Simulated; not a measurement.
## CsH: the effect of functional

Crystal: CsH.

```
Cs H
1.0
     0.00000    3.18800    3.18800
     3.18800    0.00000    3.18800
     3.18800    3.18800    0.00000
Cs H
1 1
Direct
  0.00000 0.00000 0.00000
  0.50000 0.50000 0.50000
```

Alike in all runs:

```yaml
Program: an electronic-structure code
Task: band structure
Potentials_or_basis: all-electron LAPW, scalar-relativistic
Basis_error_allowed: 0.001 eV/atom
k_mesh: 7 × 7 × 7
Occupations: fermi-dirac, width 0.05 eV
Spin: no spin polarisation
```

**Question.** One run gave: gap on the mesh 2.23 eV; pressure -1.3 GPa. Which functional did it use?
A. LDA
B. r2SCAN
C. PBEsol

**Answer.** A.

```csv
functional,cutoff,gap on the mesh (eV),pressure (GPa)
LDA,98 eV (chosen from the basis error),2.23,-1.3
PBEsol,99 eV (chosen from the basis error),2.41,-0.5
r2SCAN,100 eV (chosen from the basis error),2.91,0.0
```

Caveats: spin-orbit coupling is left out, which moves the levels of the heavy elements; the mesh misses the band edges, which the band path finds closer together.

Runs at the PBE level aren't shown here.

Wall time of the runs with 2 atoms in the input: PBEsol band structure, 3.5 s; LDA band structure, 3.6 s; r2SCAN band structure, 4.8 s. They ran on one thread of Arm Neoverse V2. The times give a sense of scale, and aren't a controlled comparison. The hosts were shared, and the program was a development build.
